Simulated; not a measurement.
A run on BN that went wrong

Someone meant to compute BN with PBE, plane waves and PAW and wrote this input.

```yaml
crystal:
  lattice:
    - [0.0, 3.49531583, 2.16609124]
    - [1.2516321, 0.0, 2.16609124]
    - [1.2516321, 3.49531583, 0.0]
  atoms:
    - { symbol: B, position: [-0.0206537602, 0.0576969696, 0.9956873385] }
    - { symbol: "N", position: [0.6024785171, 0.7440834184, 0.3921527808] }
basis:
  ecutwfc: 420
kpoints:
  mp_grid: { grid: [10, 10, 10] }
hamiltonian:
  xc: pbe
scf:
  occupations: { method: gaussian, width: 0.02 }
output:
  forces: true
  stress: true
  eigenvalues: true
relax:
  adjacent_minimum: "off"
  f_tol: 0.005
  max_steps: 2
  cell: { stress_tol: 0.05 }
```

Command:

```bash
dft run input.yaml --threads 1 --pin off --max-ram 2560MiB --backend cpu --events-out ev --progress --plain --runs-dir out
```

The program printed (HF is the Harris–Foulkes energy, dr2 the density residual in eV):

```text
Space group: P1 (ITA 1), of the structure as read, at distance tolerance 2.7e-5 Å
k-points: 504 of 1000 (time reversal used)
Initial density: superposition of atomic densities, corrected by the library's trained network
SCF iter   1: HF=-542.071487 eV  Δρ=2.10e-3  dr2=2.30e-4
SCF iter   2: HF=-542.072687 eV  Δρ=1.04e-3  dr2=4.88e-5
SCF iter   3: HF=-542.072978 eV  Δρ=1.71e-4  dr2=2.48e-6
SCF iter   4: HF=-542.072983 eV  Δρ=6.19e-5  dr2=3.60e-7
   ...
SCF 1 converged in 6 iterations: F = -542.072983 eV  dr2 = 5.87e-10
relax step   1: F+E_penalty+E_count = -542.07298266 eV  Δ(F+E_penalty+E_count) = +0.000e0 eV  max|allowed force component| = 5.046e0 eV/Å  Δτ_max = 0.0000 Å  P = +8.412 GPa  Ω = 18.953 Å³  (6 SCF iters, dr2 threshold 1.00e-7 eV, accepted)
Crystal: 2 atoms, lattice volume = 19.744 Å³
Basis set: ecut = 420 eV, 383 PW (Γ), exchange–correlation on 60×36×50 points (8 copies of the dense FFT grid, shifted against one another)
Initial density: handed on by an earlier stage of this run
SCF iter   6: HF=-542.310806 eV  Δρ=1.17e-5  dr2=1.23e-8
SCF iter   7: HF=-542.310806 eV  Δρ=1.78e-6  dr2=2.42e-10
SCF iter   8: F=-542.310806 eV  HF=-542.310806 eV  Δρ=9.42e-8  dr2=1.26e-12
SCF 2 converged in 8 iterations: F = -542.310806 eV  dr2 = 1.26e-12
relax step   2: F+E_penalty+E_count = -542.31080596 eV  Δ(F+E_penalty+E_count) = -2.378e-1 eV  max|allowed force component| = 2.643e0 eV/Å  Δτ_max = 0.0540 Å  P = -0.329 GPa  Ω = 19.744 Å³  energy of the carried Pulay correction = -2.875e-3 eV  (8 SCF iters, accepted)
Step failed. What follows is not a result of the run: it is the report of the last solve that finished, which converged after 8 SCF iterations.
Free energy (F): -542.310806 eV
E sigma→0 (E₀):  -542.310806 eV
Fermi energy:    5.966145 eV
--- Forces (eV/Å), atoms counted from 1 ---
  atom   1  B      2.64271270    -0.34001231    -1.34551339
  atom   2  N     -2.64271248     0.34001216     1.34551324
--- Stress (GPa, compression-positive) ---
        3.878357       0.563460      -9.762117
        0.563459       0.123284      -0.333953
       -9.762215      -0.333956      -6.698342
  P = ⅓ Tr σ = -0.8989 GPa (-8.989 kbar)
```

Question: Which fault does the input hold?
A. A cutoff far under the potentials' need
B. A relaxation cut at too few steps
C. Lattice vectors in bohr read as angstrom
D. A functional's name that the program doesn't know
E. An atom left out of the cell, with fixed occupations

Answer: B. Forces or stress still stood over their tolerances at the last step allowed. The cure is more steps.

Mended input, as a difference:

```diff
 relax:
-  max_steps: 2
+  max_steps: 100
```

Result of the mended run: a pressure of 0.01 GPa, a gap on the mesh of 4.48 eV.

The mended run took 6.3 min on 1 thread of Arm Neoverse V1, with other jobs on the host, peak memory 0.44 GiB.

This form isn't the usual stable structure of the compound.